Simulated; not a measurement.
The calculation used an electronic-structure code, DFT PBE, scalar-relativistic, plane waves, PAW.

Plane waves to 420 eV, a k mesh through Γ of 14×14×14 on the computed 5-atom cell and Gaussian smearing (0.10 eV); no spin polarisation.

Structure with the computed forces (eV/Å) in the last three columns:

```xyz
5
Lattice="-1.5824 1.5824 7.7898 1.5824 -1.5824 7.7898 1.5824 1.5824 -7.7898" Properties=species:S:1:pos:R:3:forces:R:3 pbc="T T T" pressure_GPa=34.69
Nb    0.0000    0.0000    6.1833    0.0000    0.0000    1.3770
Nb    0.0000    0.0000    9.3963    0.0000    0.0000   -1.3770
Nb    0.0000    0.0000    0.0000    0.0000    0.0000    0.0000
Au    0.0000    0.0000    3.1198    0.0000    0.0000   -0.1650
Au    0.0000    0.0000   12.4597    0.0000    0.0000    0.1650
```

Stress tensor (GPa, compression positive):

```
40.21  0.00  0.00
 0.00 40.21  0.00
 0.00  0.00 23.66
```

Spin–orbit coupling is left out, which can shift energies with elements as heavy as these.

Run time: the PBE single point behind this (5 atoms in its input) took 30 s of wall time on one thread (processor not recorded). The program was a development build.
